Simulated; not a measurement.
Crystal: LaSe.

```
La Se
1.0
     0.00000    3.03000    3.03000
     3.03000    0.00000    3.03000
     3.03000    3.03000    0.00000
La Se
1 1
Direct
  0.00000 0.00000 0.00000
  0.50000 0.50000 0.50000
```

- Program: an electronic-structure code
- Task: relaxation of cell and atoms
- Functional: BLYP
- Potentials or basis: built-in PAW
- Cutoff: 420 eV (not typed: the program's choice for these potentials)
- k mesh: 8 × 8 × 8
- Occupations: fermi-dirac, width 0.05 eV
- Spin: no spin polarisation

At the start: volume 27.82 Å³/atom.

Task: How do energy, volume and symmetry change on relaxing?

Result: It ends after 6 steps and the volume is 30.17 Å³/atom (+8.4 %); space group Fm-3m (No. 225, to 0.05 Å).

Step by step:
```tsv
step	energy change (eV)	largest force (eV/Å)	volume (Å³)
1	0.0000	0.0000	55.64
2	-0.0379	0.0000	64.18
3	-0.0778	0.0000	60.87
4	-0.0786	0.0000	60.27
5	-0.0787	0.0000	60.33
6	-0.0791	0.0000	60.33
```

Final structure:
```
CELL_PARAMETERS angstrom
0.00000 3.11298 3.11298
3.11298 0.00000 3.11298
3.11298 3.11298 0.00000
ATOMIC_POSITIONS crystal
La 0.00000 0.00000 0.00000
Se 0.50000 0.50000 0.50000
```

Caveat: the plane-wave basis is chosen anew once the cell has moved, so the energies of steps on either side of that aren't comparable; the PAW data sets come from PBE, with cores solved anew for the run's functional, which leaves a small shift of forces and pressure.

Time and hardware: the BLYP cell relaxation behind this (2 atoms in its input) took 6.1 s (wall time) on 2 threads of Arm Neoverse V1, with a peak memory of 0.37 GiB. Command: `dft run input.yaml --threads 2 --pin off --max-ram 5120MiB --backend cpu --events-out ev --progress --plain --runs-dir out`. The host was shared, so the time is rough. The program was a development build.
